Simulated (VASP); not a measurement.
A run of VASP 6.6.1:

The input INCAR:

```
PREC     = Accurate       # precision mode
ENCUT    = 520            # plane-wave cutoff, eV
EDIFF    = 1E-7           # SCF threshold, eV
ISMEAR   = 0              # smearing method
SIGMA    = 0.05           # smearing width, eV
LREAL    = F              # projectors in reciprocal space
LASPH    = T              # aspherical terms in the spheres
NELM     = 100            # most SCF steps
ALGO     = Fast           # electronic algorithm
ISIF     = 2              # what is computed and relaxed
LWAVE    = F              # write WAVECAR
LCHARG   = F              # write CHGCAR
GGA      = PE             # functional
NBANDS   = 24             # bands
```

Contents of KPOINTS:

```
regular mesh
0
Gamma
  6 6 4
```

Contents of POSCAR:

```
RbCl
1.0
    3.9984791272      0.0000000000      0.0000000000
    0.0000000000      3.9984791272      0.0000000000
    0.0000000000      0.0000000000      7.9969582543
Rb Cl
2 2
Direct
    0.0000000000      0.0497920628      0.0199168251
    0.0000000000      0.0497920628      0.5199168251
    0.5000000000      0.3799543565      0.2019817426
    0.5000000000      0.3799543565      0.7019817426
```

Potentials or basis: VASP PAW PBE potentials, release 64 (Rb_sv, Cl).

Run with:

```bash
$ cat potpaw_PBE.64/Rb_sv/POTCAR potpaw_PBE.64/Cl/POTCAR > POTCAR
$ mpirun -np 1 vasp_std > vasp.out
```

Hardware: 1 thread of AMD EPYC 9R45 (Zen 5), with other jobs on the host.

Problem. How long does it take, and how much memory?

Solution. Wall time 2.4 min on 1 thread of AMD EPYC 9R45 (Zen 5), on a shared host, peak memory 0.27 GiB. Counts: scf iterations 23, k points 56.
